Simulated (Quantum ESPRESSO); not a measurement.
LiHg under changes of volume

One of the cells (17.757 Å³/atom); the others are scaled copies at fixed shape and fractional positions:

```
CELL_PARAMETERS angstrom
3.28700 0.00000 0.00000
0.00000 3.28700 0.00000
0.00000 0.00000 3.28700
ATOMIC_POSITIONS crystal
Hg 0.50000 0.50000 0.50000
Li 0.00000 0.00000 0.00000
```

```yaml
Program: Quantum ESPRESSO 7.5
Functional: LDA
Potentials_or_basis: PseudoDojo 0.4 FR PBE standard
Cutoff: 1007 eV
Density_cutoff: 4027 eV
k_mesh: 8 × 8 × 8
Occupations: fermi-dirac, width 0.05 eV
Spin: spin-orbit coupling, no magnetisation
```

| volume (Å³/atom) | energy over the lowest point (meV/atom) | pressure (GPa) |
| --- | --- | --- |
| 16.692 | 0.00 | -1.5 |
| 17.047 | 4.33 | -2.3 |
| 17.402 | 10.10 | -3.0 |
| 17.757 | 17.19 | -3.5 |
| 18.112 | ? | ? |
| 18.467 | 34.82 | -4.5 |
| 18.822 | 45.26 | -5.0 |

**Question.** What does the run at 18.112 Å³/atom give?

**Answer.** Energy over the lowest point 25.46 meV/atom; pressure -4.0 GPa.

Worked out: A Birch-Murnaghan fit of order 3 (a polynomial in V^(-2/3)) to the other rows has no minimum within the range. It gives 25.45 meV/atom at 18.112 Å³/atom, against the run's 25.46, and -dE/dV = -4.0 GPa, against -4.0.

Energies are extrapolated to zero smearing.

Caveats: the potentials were made for another functional, which shifts forces and pressure.

Time and hardware: 7 timed runs behind this (LDA single point with spin-orbit coupling; inputs of 2 atoms) needed 95 s to 1.8 min of wall time each (median 99 s), on one thread of Arm Neoverse V1. Launch command: `OMP_NUM_THREADS=1 pw.x -in pw.in > pw.out`. The hosts were shared with other jobs.
